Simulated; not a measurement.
K: distorted cells

Computed with DFT PBE, scalar-relativistic, plane waves, PAW.

Settings: cutoff 420 eV, Γ-centred mesh 9×9×6 on the computed 2-atom cell, Gaussian smearing of 0.10 eV; no spin polarisation.

Reference cell:

```yaml
crystal:
  lattice:
    - [4.76240, 0.00000, 0.00000]
    - [-2.38120, 4.12436, 0.00000]
    - [0.00000, 0.00000, 7.82997]
  atoms:
    - { symbol: K, position: [0.33333, 0.66667, 0.25000] }
    - { symbol: K, position: [0.66667, 0.33333, 0.75000] }
```

Each variant moves atoms of this cell by the vectors given, if any (Å), and then applies a symmetric strain (tensor components, Cartesian axes). The reference cell isn't relaxed at this level. Energies are per atom at zero smearing, counted from the lowest variant. Pressure is positive in compression.

1. no strain; moves: K2 (-0.172, 0.172, -0.285)
2. no strain; moves: K2 (-0.001, 0.182, -0.328)
3. no strain; moves: K1 (0.000, 0.000, 0.375)
4. strain (xx yy zz yz xz xy, %) 1.24 1.24 -1.76 0.00 0.00 0.00

| result | ΔE (meV/atom) | P (GPa) | largest force (eV/Å) |
| --- | --- | --- | --- |
| A | 7.8 | -0.07 | 0.12 |
| B | 10.1 | -0.05 | 0.14 |
| C | 6.1 | -0.08 | 0.10 |
| D | 0.0 | -0.14 | 0.00 |

(1) Which variant gave which result?

Answers

(1) A is 2, B is 3, C is 1, D is 4.

This form isn't the element's structure at ambient conditions.

Time and hardware: 4 timed runs behind this (PBE single point; inputs of 2 atoms) needed 10 to 47 s of wall time each, on one thread (processor not recorded). Launch command: `dft run input.yaml --threads 1 --pin off --max-ram 1331MiB --backend cpu --events-out ev --progress --plain --runs-dir out`. The program was a development build.
